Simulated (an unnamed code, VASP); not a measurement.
## Two plane-wave programs on AlGaN2

Contents of INCAR:

```
SYSTEM = AlGaN2
ALGO = Normal
EDIFF = 1E-7
ENCUT = 520
GGA = CA
ISIF = 2
ISMEAR = 0
LASPH = .TRUE.
LCHARG = .TRUE.
LELF = .TRUE.
LREAL = .FALSE.
LVHAR = .TRUE.
LWAVE = .FALSE.
NBANDS = 21
NELM = 100
PREC = Accurate
SIGMA = 0.02
```

File KPOINTS:

```
k-points
0
G
  10 10 6
  0 0 0
```

Contents of POSCAR:

```
AlGaN2
1.0
    3.1531892867      0.0000000000      0.0000000000
    0.0000000000      3.1531892867      0.0000000000
    0.0000000000      0.0000000000      4.4411793847
Al Ga N
1 1 2
Direct
    0.5000000000      0.5000000000      0.5000000000
    0.0000000000      0.0000000000      0.0000000000
    0.5000000000      0.0000000000      0.7382648100
    0.0000000000      0.5000000000      0.2617351900
```

Input for the unnamed code:

```yaml
crystal:
  lattice:
    - [3.1531892867, 0.0, 0.0]
    - [0.0, 3.1531892867, 0.0]
    - [0.0, 0.0, 4.4411793847]
  atoms:
    - { symbol: Al, position: [0.5, 0.5, 0.5] }
    - { symbol: Ga, position: [0.0, 0.0, 0.0] }
    - { symbol: "N", position: [0.5, 0.0, 0.73826481] }
    - { symbol: "N", position: [0.0, 0.5, 0.26173519] }
basis:
  ecutwfc: 420
kpoints:
  mp_grid: { grid: [10, 10, 6] }
hamiltonian:
  xc: lda
scf:
  occupations: { method: gaussian, width: 0.02 }
output:
  forces: true
  stress: true
  eigenvalues: true
```

Alike in both runs: task single point; functional LDA; k mesh 10 × 10 × 6; occupations gaussian, width 0.02 eV; no spin polarisation.

|  | VASP | unnamed code |
| --- | --- | --- |
| version | VASP 6.6.1 | unnamed code |
| potentials or method | VASP PAW LDA potentials, release 64 (Al, Ga_d, N) | scalar-relativistic, plane waves, PAW |
| plane-wave cutoff (eV) | 520 | 420 |
| valence electrons in the cell | 26 | 26 |

The unnamed code gave:

| Quantity | Value |
| --- | --- |
| gap on the k mesh at the Fermi level (eV) | 2.77 |
| least direct gap on the mesh (eV) | 2.77 |
| pressure (GPa) | -7.1 |
| largest component of the traceless stress (GPa) | 0.11 |
| rms of the force components (eV/Å) | 0.079 |

What did VASP give for the same quantities?

gap on the k mesh at the Fermi level (eV): 2.78; least direct gap on the mesh (eV): 2.78; pressure (GPa): -6.3; largest component of the traceless stress (GPa): 0.10; rms of the force components (eV/Å): 0.068.

Atom by atom the forces differ by 0.011 eV/Å (rms over components).

A k mesh can miss the band edges.
